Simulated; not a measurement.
# A trial form of Al2Ru

Computed with an electronic-structure code, DFT PBE, scalar-relativistic, plane waves, PAW. Cutoff 420 eV, Gaussian smearing, Γ-centred meshes. Cell and atoms relax first on a coarse mesh and then on a finer one. In between, the cell is made exact in the group found at 0.06 Å. In metals the finer mesh still leaves noise of several meV/atom or more. The steps can't lower the symmetry of their start. No spin polarisation in the relaxation; trial moments died out in a coarse test.

The guess for Al2Ru was made by a generator: random cell by space group and Wyckoff sites (Pmmm, No. 47). Lengths were set from tabulated atomic sizes, so they are only a guess.

```
CELL_PARAMETERS angstrom
2.25038 0.00000 0.00000
0.00000 3.72990 0.00000
0.00000 0.00000 6.53997
ATOMIC_POSITIONS crystal
Al 0.00000 0.50000 0.50000
Al 0.00000 0.00000 0.50000
Ru 0.00000 0.00000 0.00000
```

The zero of energy is the elements' standard structures at the same level; no fitted shifts are applied.

Question: Which structure results?

Answer: The symmetry stays Pmmm (No. 47). The volume per atom grows by 16.1 %, from 18.3 to 21.2 Å³. The shortest distance goes from 1.86 Å (Al–Al) to 2.38 Å (Al–Ru). The energy falls by about 2.7 eV/atom (the start's value is from the coarse mesh). The end is written in a standard setting, so origin, axes and order of atoms can differ from the start's. Conventional cell: a = 2.536 Å, b = 4.751 Å, c = 5.289 Å. Around Al on its first site lie 4 Al at 2.54–2.64 Å; around Al on its second site lie 2 Ru at 2.38 Å and 4 Al at 2.54–2.64 Å; Ru has 2 Al at 2.38 Å and 2 Ru at 2.54 Å.

```cif
data_structure
_symmetry_space_group_name_H-M 'Pmmm'
_symmetry_Int_Tables_number 47
_cell_length_a 2.5355
_cell_length_b 4.7515
_cell_length_c 5.2895
_cell_angle_alpha 90.000
_cell_angle_beta 90.000
_cell_angle_gamma 90.000
_cell_volume 63.72
loop_
_atom_site_label
_atom_site_type_symbol
_atom_site_symmetry_multiplicity
_atom_site_Wyckoff_symbol
_atom_site_fract_x
_atom_site_fract_y
_atom_site_fract_z
_atom_site_occupancy
Al1 Al 1 g 0.00000 0.50000 0.50000 1
Al2 Al 1 e 0.00000 0.50000 0.00000 1
Ru1 Ru 1 a 0.00000 0.00000 0.00000 1
```

Question: Give its energy and gap.

Answer: The formation energy is +0.91 eV/atom and the gap on the 18×10×10 mesh of the 3-atom cell is 0 eV (a metal).

The separate elements lie lower, so it is unstable against them.

The last run used Gaussian smearing of 0.10 eV. Symmetry constrained the relaxation, so the result can be a saddle point. Another cell of Al2Ru relaxed alike, in Fddd (a Materials Project cell), lies 1.60 eV/atom lower, so this cell isn't the stable form at this level.

Wall time of the runs, where recorded: PBE single point (2 runs, 3 atoms), 2.6 to 8.2 s each; PBE cell relaxation (3 runs, 3 to 6 atoms), 44 to 87 s each. They ran on one thread of Intel Xeon Platinum 8259CL (Skylake/Cascade Lake). Launch command: `dft run input.yaml --threads 1 --pin off --max-ram 2560MiB --backend cpu --events-out ev --progress --plain --runs-dir out`. The times give a sense of scale, and aren't a controlled comparison. The hosts were shared, and the program was a development build.
